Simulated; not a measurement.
**ScH2 (database structure): how the settings move a single-point run**

Aim: see which settings change the result for ScH2 (database structure), by how much, and at what cost.

Program: an electronic-structure code. Level of theory: reference: DFT PBE, plane waves, PAW, scalar-relativistic, no spin polarisation. These are calculated values, not measurements.

1 further run of the same task is left out (set aside as unsound or not needed).

**1. The structure to begin with**

Symmetry: Fm-3m, No. 225, cubic system. Conventional cell: a = 4.803 Å, b = 4.803 Å, c = 4.803 Å, α = 90.00°, β = 90.00°, γ = 90.00°. Around Sc (site symmetry m-3m) lie 8 H at 2.08 Å. H (site symmetry -43m) is surrounded by 4 Sc at 2.08 Å.

Coordinates:

```
Sc H
1.0
     0.00000    2.40163    2.40163
     2.40163    0.00000    2.40163
     2.40163    2.40163    0.00000
Sc H
1 2
Cartesian
  0.0000 0.0000 0.0000
  1.2008 1.2008 1.2008
  3.6024 3.6024 3.6024
```

**2. Baseline**

input.yaml reads:

```yaml
crystal:
  lattice:
    - [0.0, 2.401631, 2.401631]
    - [2.401631, 0.0, 2.401631]
    - [2.401631, 2.401631, 0.0]
  atoms:
    - { symbol: Sc, position: [0.0, 0.0, 0.0] }
    - { symbol: H, position: [0.25, 0.25, 0.25] }
    - { symbol: H, position: [0.75, 0.75, 0.75] }
  symmetry: { tolerance: 0.0003 }
kpoints:
  mp_grid: { grid: [6, 6, 6], shift: [0, 0, 0] }
magnetization:
  spin_polarized: false
scf:
  occupations: { method: fermi_dirac }
hamiltonian:
  pseudopotentials: { kind: paw }
  xc: pbe
basis:
  ecutwfc: 420
output:
  forces: true
  stress: true
  eigenvalues: true
```

Started as:

```
dft run input.yaml --threads 1 --pin off --max-ram 2560MiB --backend cpu --events-out ev --progress --plain --runs-dir out
```

What it wrote, cut to the lines that bear on the results:

```text
Warning: RAYON_NUM_THREADS=1 ignored (pool sized by the plan → 1); use --threads N
[...]
Pseudopotentials: kind: paw
Pseudopotential: Sc, paw, valence charge 11, recommended cutoff 420 eV (normal), Sc.paw
Pseudopotential: H, paw, valence charge 1, recommended cutoff 420 eV (normal), H.paw
Functional definition: PBE
[...]
Crystal: 3 atoms, lattice volume = 27.704 Å³
Basis set: ecut = 420 eV, 537 PW (Γ), exchange–correlation on 48×48×48 points (8 copies of the dense FFT grid, shifted against one another)
Bands: 11, of which v1, the nominal top of the filled ones, is band 7 counted from 1 (6 counted from 0)
Symmetry: 48 space group operations
Space group: Fm-3m (ITA 225), of the structure as read, at distance tolerance 9.1e-4 Å
k-points: 16 of 216
[...]
SCF iter   1: F=—  HF=-2169.582948 eV  |F-HF|=—  |Δ(HF+E_count)|=         —  Δρ=6.13e-4  dr2=8.86e-5  ethr=1.77e-3  ⟨swp⟩=4.1  Hψ=884  notcnv=0
[...]
SCF iter   6: F=-2169.582674 eV  HF=-2169.582674 eV  |F-HF|=5.59e-11  |Δ(HF+E_count)|=   2.53e-9  Δρ=4.32e-7  dr2=7.05e-11  ethr=2.01e-12  ⟨swp⟩=1.0  Hψ=444  notcnv=0
[...]
SCF converged after 6 iterations
Free energy (F): -2169.582674 eV
[...]
E sigma→0 (E₀):  -2169.570413 eV
Entropy (-TS):   -0.024522 eV (-8.174 meV/atom)
Fermi energy:    9.149731 eV
[...]
--- Forces (eV/Å), atoms counted from 1 ---
  atom   1  Sc    -0.00000000     0.00000000    -0.00000000
  atom   2  H     -0.00000000     0.00000000     0.00000000
  atom   3  H     -0.00000000     0.00000000     0.00000000
[...]
--- Stress (GPa, compression-positive) ---
       -1.542579      -0.000000       0.000000
        0.000000      -1.542579      -0.000000
        0.000000       0.000000      -1.542579
  P = ⅓ Tr σ = -1.5426 GPa (-15.426 kbar)
--- Band table (eV; the first three rows and the last of 16) ---
  k-point 0: bands = ["-40.5106", "-18.9916", "-18.9916", "-18.9916", "0.1833", "9.1211", "9.9995", "9.9995", "9.9995", "11.6665", "11.6665"]
[...]
```

Wall time 0.38 s (1 thread of AMD EPYC 9R45 (Zen 5), shared host); peak memory 0.3 GiB.

**3. Changing settings: mp_grid.shift [0.5, 0.5, 0.5], chi_scale 0.3**

Changes to input.yaml since step 2:

```diff
@@ -11,3 +11,3 @@
 kpoints:
-  mp_grid: { grid: [6, 6, 6], shift: [0, 0, 0] }
+  mp_grid: { grid: [6, 6, 6], shift: [0.5, 0.5, 0.5] }
 magnetization:
@@ -16,2 +16,3 @@
   occupations: { method: fermi_dirac }
+  initial_density: { chi_scale: 0.3 }
 hamiltonian:
```

Started as:

```
dft run input.yaml --threads 1 --pin off --max-ram 2560MiB --backend cpu --events-out ev --progress --plain --runs-dir out
```

What it wrote, cut to the lines that bear on the results:

```text
Warning: crystal.symmetry: narrowed to the stabiliser of the k-point mesh — unitary ops 48 → 12; excluded 36 operations that carry a point of the 6×6×6 mesh (shift [0.5, 0.5, 0.5]) off the mesh (the run samples exactly the mesh kpoints.mp_grid names, as under crystal.symmetry.detect: [...]
Warning: RAYON_NUM_THREADS=1 ignored (pool sized by the plan → 1); use --threads N
[...]
[... 4 set-up lines as earlier in the session ...]
[...]
Crystal: 3 atoms, lattice volume = 27.704 Å³
Basis set: ecut = 420 eV, 537 PW (Γ), exchange–correlation on 48×48×48 points (8 copies of the dense FFT grid, shifted against one another)
Bands: 11, of which v1, the nominal top of the filled ones, is band 7 counted from 1 (6 counted from 0)
Symmetry: 12 space group operations
k-points: 28 of 216
[...]
SCF iter   1: F=—  HF=-2170.120408 eV  |F-HF|=—  |Δ(HF+E_count)|=         —  Δρ=7.68e-2  dr2=1.48e0  ethr=3.10e-3  ⟨swp⟩=4.1  Hψ=1546  notcnv=0
[...]
SCF iter   7: F=-2169.589359 eV  HF=-2169.589359 eV  |F-HF|=3.50e-11  |Δ(HF+E_count)|=   6.01e-9  Δρ=1.07e-6  dr2=2.38e-10  ethr=3.76e-10  ⟨swp⟩=2.0  Hψ=1045  notcnv=0
[...]
SCF converged after 7 iterations
Free energy (F): -2169.589359 eV
[...]
E sigma→0 (E₀):  -2169.578532 eV
Entropy (-TS):   -0.021654 eV (-7.218 meV/atom)
Fermi energy:    9.150876 eV
[...]
--- Forces (eV/Å), atoms counted from 1 ---
  atom   1  Sc    -0.00000000     0.00000000    -0.00000000
  atom   2  H     -0.00205233    -0.00205233    -0.00205233
  atom   3  H      0.00205233     0.00205233     0.00205233
[...]
--- Stress (GPa, compression-positive) ---
       -1.571521       0.216442       0.216442
        0.216442      -1.571521       0.216442
        0.216442       0.216442      -1.571521
  P = ⅓ Tr σ = -1.5715 GPa (-15.715 kbar)
--- Band table (eV; the first three rows and the last of 28) ---
  k-point 0: bands = ["-40.5119", "-19.0160", "-18.9987", "-18.9987", "0.3279", "8.1739", "10.0596", "10.0596", "11.0552", "11.6207", "11.6207"]
[...]
```

It took 0.56 s on 1 thread of AMD EPYC 9R45 (Zen 5), shared host; peak memory 0.29 GiB.

Changing the k-point mesh and start moves the energy by -2.2 meV/atom. The energy is not variational in the mesh, so the sign tells nothing. Of the settings changed, the mesh is the one that moves energies this far.

**4. Changing settings: scf.algorithm density_mixing, hubbard.sites [{species: Sc, l: d, u_eff: 2.0}], hubbard.double_counting amf**

Changes to input.yaml since step 2:

```diff
@@ -16,2 +16,3 @@
   occupations: { method: fermi_dirac }
+  algorithm: density_mixing
 hamiltonian:
@@ -19,2 +20,3 @@
   xc: pbe
+  hubbard: { sites: [{ species: Sc, l: d, u_eff: 2.0 }], double_counting: amf }
 basis:
@@ -25 +27,5 @@
   eigenvalues: true
+  write_density: true
+  write_potential: true
+  elf: true
+  volumetric_format: npy
```

Started as:

```
dft run input.yaml --threads 1 --pin off --max-ram 2560MiB --backend cpu --events-out ev --progress --plain --runs-dir out
```

What it wrote, cut to the lines that bear on the results:

```text
Warning: RAYON_NUM_THREADS=1 ignored (pool sized by the plan → 1); use --threads N
Sc: projections on atomic orbitals take those of the free atom [Ne] 3s2 3p6 3d1 4s2, of charge +0.00 (hamiltonian.pseudopotentials.projection_atoms); the dataset's partial waves leave at most 3.7e-7 of an orbital's norm unspanned inside its sphere
H: projections on atomic orbitals take those of the free atom 1s1, of charge +0.00 (hamiltonian.pseudopotentials.projection_atoms); the dataset's partial waves leave at most 1.2e-11 of an orbital's norm unspanned inside its sphere
[...]
[... 4 set-up lines as earlier in the session ...]
[...]
Crystal: 3 atoms, lattice volume = 27.704 Å³
[...]
SCF converged after 7 iterations
Free energy (F): -2169.585634 eV
[...]
E sigma→0 (E₀):  -2169.573645 eV
Entropy (-TS):   -0.023977 eV (-7.992 meV/atom)
Fermi energy:    9.122943 eV
[...]
DFT+U double counting: amf (around mean field; hamiltonian.hubbard.double_counting)
--- Forces (eV/Å), atoms counted from 1 ---
  atom   1  Sc    -0.00000000     0.00000000     0.00000000
  atom   2  H     -0.00000000     0.00000000    -0.00000000
  atom   3  H     -0.00000000     0.00000000    -0.00000000
[...]
--- Stress (GPa, compression-positive) ---
       -1.483209       0.000000      -0.000000
        0.000000      -1.483209       0.000000
        0.000000       0.000000      -1.483209
  P = ⅓ Tr σ = -1.4832 GPa (-14.832 kbar)
--- Band table (eV; the first three rows and the last of 16) ---
  k-point 0: bands = ["-40.5140", "-18.9947", "-18.9947", "-18.9947", "0.1846", "9.1238", "10.0267", "10.0267", "10.0267", "11.6205", "11.6205"]
[...]
Occupation matrices written to <dir>
```

It took 0.81 s on 1 thread of AMD EPYC 9R45 (Zen 5), shared host; peak memory 0.3 GiB.

Changing the solver and Hubbard U moves the energy by -1.0 meV/atom. The U term adds an energy of its own, so the shift says nothing about which run is better.

**5. Changed: hubbard.sites [{species: Sc, l: d, u_eff: 6.0}], hubbard.double_counting fll**

Changes to input.yaml since step 2:

```diff
@@ -19,2 +19,3 @@
   xc: pbe
+  hubbard: { sites: [{ species: Sc, l: d, u_eff: 6.0 }], double_counting: fll }
 basis:
@@ -25 +26,5 @@
   eigenvalues: true
+  write_density: true
+  write_potential: true
+  elf: true
+  volumetric_format: npy
```

Started as:

```
dft run input.yaml --threads 1 --pin off --max-ram 2560MiB --backend cpu --events-out ev --progress --plain --runs-dir out
```

What it wrote, cut to the lines that bear on the results:

```text
Warning: RAYON_NUM_THREADS=1 ignored (pool sized by the plan → 1); use --threads N
Sc: projections on atomic orbitals take those of the free atom [Ne] 3s2 3p6 3d1 4s2, of charge +0.00 (hamiltonian.pseudopotentials.projection_atoms); the dataset's partial waves leave at most 3.7e-7 of an orbital's norm unspanned inside its sphere
H: projections on atomic orbitals take those of the free atom 1s1, of charge +0.00 (hamiltonian.pseudopotentials.projection_atoms); the dataset's partial waves leave at most 1.2e-11 of an orbital's norm unspanned inside its sphere
[...]
[... 4 set-up lines as earlier in the session ...]
[...]
Crystal: 3 atoms, lattice volume = 27.704 Å³
[...]
SCF iter   7: F=-2165.004110 eV  HF=-2165.004110 eV  |F-HF|=3.35e-10  |Δ(HF+E_count)|=   1.44e-8  Δρ=1.53e-6  dr2=6.19e-10  ethr=4.66e-10  ⟨swp⟩=4.7  Hψ=837  notcnv=0
[...]
SCF converged after 7 iterations
Free energy (F): -2165.004110 eV
[...]
E sigma→0 (E₀):  -2164.993217 eV
Entropy (-TS):   -0.021785 eV (-7.262 meV/atom)
Fermi energy:    10.533451 eV
[...]
--- Forces (eV/Å), atoms counted from 1 ---
  atom   1  Sc    -0.00000000     0.00000000     0.00000000
  atom   2  H      0.00000000     0.00000000     0.00000000
  atom   3  H      0.00000000     0.00000000     0.00000000
[...]
--- Stress (GPa, compression-positive) ---
        6.389980      -0.000000       0.000000
       -0.000000       6.389980       0.000000
       -0.000000      -0.000000       6.389980
  P = ⅓ Tr σ = 6.3900 GPa (63.900 kbar)
--- Band table (eV; the first three rows and the last of 16) ---
  k-point 0: bands = ["-41.2491", "-19.6824", "-19.6824", "-19.6824", "0.3027", "9.4359", "11.6987", "11.6987", "11.6987", "12.8534", "12.8534"]
[...]
Occupation matrices written to <dir>
```

Wall time 0.82 s (1 thread of AMD EPYC 9R45 (Zen 5), shared host); peak memory 0.3 GiB.

Changing the Hubbard U moves the energy by +1.53 eV/atom, and the pressure goes from -1.5 to 6.4 GPa. The U term adds an energy of its own, so the shift says nothing about which run is better.

**6. Comparison**

```
                                                                                                          run     ending                                        energy change  pressure (GPa)  gap (eV)  force (eV/Å)  cycles    time
                                                                                                    reference  converged                                                    0            -1.5      0.00          0.00       6  0.38 s
                                                              1: mp_grid.shift [0.5, 0.5, 0.5], chi_scale 0.3  converged                                        -2.2 meV/atom            -1.6      0.00          0.00       7  0.56 s
2: scf.algorithm density_mixing, hubbard.sites [{species: Sc, l: d, u_eff: 2.0}], hubbard.double_counting amf  converged  -1.0 meV/atom (U changed: no physical gain or loss)            -1.5      0.00          0.00       7  0.81 s
                              3: hubbard.sites [{species: Sc, l: d, u_eff: 6.0}], hubbard.double_counting fll  converged  +1.53 eV/atom (U changed: no physical gain or loss)             6.4      0.00          0.00       7  0.82 s
```

Times don't compare one to one where runs were asked for different outputs or read a saved state (see the inputs); cycles may leave out searches for a lower state.

Residual by cycle in the longest SCF loop of each run; runs are numbered as in the table. The quantity is the density residual dr2, in eV.

```
cycle  reference    run 1    run 2    run 3
    1     8.9e-5     1.48     1.81     3.17
    2     4.0e-6   0.0585   0.0883    0.122
    3     1.0e-6  0.00745  0.00875  0.00796
    4     1.8e-8   1.1e-4   2.6e-4   6.3e-4
    5    2.6e-10   1.1e-5   3.6e-5   1.3e-5
    6    7.1e-11   4.9e-8   2.3e-7   6.1e-8
    7          -  2.4e-10   6.2e-9  6.2e-10
```

What this shows: «mp_grid.shift [0.5, 0.5, 0.5], chi_scale 0.3» moves the energy by -2.2 meV/atom. A changed U is a change of model: its shifts are not errors of convergence.

The reference has limits of its own: it is run without spin, though an odd electron count or open d shells could carry moments; its mesh is coarse for a cell with so small a gap or none.
